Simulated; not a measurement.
Crystal: SrAs2Ru2.

```
Ru Sr As
1.0
    -2.08740    2.08740    5.70048
     2.08740   -2.08740    5.70048
     2.08740    2.08740   -5.70048
Ru Sr As
2 1 2
Direct
  0.75000 0.25000 0.50000
  0.25000 0.75000 0.50000
  0.00000 0.00000 0.00000
  0.35678 0.35678 0.00000
  0.64322 0.64322 0.00000
```

The cell is a database's computed one.

* Program: an electronic-structure code
* Task: relaxation of cell and atoms
* Functional: revPBE
* Dispersion: D4
* Potentials or basis: built-in PAW
* Cutoff: 420 eV (not typed: the program's choice for these potentials)
* k mesh: 9 × 9 × 9
* Occupations: fermi-dirac, width 0.05 eV
* Spin: no spin polarisation

At the start: volume 19.87 Å³/atom.

Q: How do energy, volume and symmetry change on relaxing?

A: It ends after 7 steps and the volume is 19.13 Å³/atom (-3.7 %); space group I4/mmm (No. 139, to 0.05 Å).

The path:
```
step  energy change (eV)  largest force (eV/Å)  volume (Å³)
   1              0.0000                0.4115        99.35
   2             -0.0248                0.2486        95.07
   3             -0.0377                0.0635        96.33
   4             -0.0398                0.0007        96.09
   5             -0.0405                0.0112        95.72
   6             -0.0405                0.0013        95.65
   7             -0.0397                0.0013        95.65
```

Final structure:
```cif
data_structure
_symmetry_space_group_name_H-M 'P 1'
_symmetry_Int_Tables_number 1
_cell_length_a 6.2105
_cell_length_b 6.2105
_cell_length_c 6.2105
_cell_angle_alpha 140.616
_cell_angle_beta 140.616
_cell_angle_gamma 56.919
_cell_volume 95.65
loop_
_atom_site_label
_atom_site_type_symbol
_atom_site_fract_x
_atom_site_fract_y
_atom_site_fract_z
_atom_site_occupancy
Ru1 Ru 0.75000 0.25000 0.50000 1
Ru2 Ru 0.25000 0.75000 0.50000 1
Sr1 Sr 0.00000 0.00000 0.00000 1
As1 As 0.36232 0.36232 0.00000 1
As2 As 0.63768 0.63768 0.00000 1
```

Caveat: the plane-wave basis is chosen anew once the cell has moved, so the energies of steps on either side of that aren't comparable; pairwise dispersion overbinds metals, which lowers pressure and volume; the PAW data sets come from PBE, with cores solved anew for the run's functional, which leaves a small shift of forces and pressure.

The revPBE+D4 cell relaxation behind this (5 atoms in its input) needed 31 s on 2 threads of Intel Xeon 6975P-C (Granite Rapids), with a peak memory of 0.66 GiB. Command: `dft run input.yaml --threads 2 --pin off --max-ram 5632MiB --backend cpu --events-out ev --progress --plain --runs-dir out`. The host was shared, and the program was a development build.
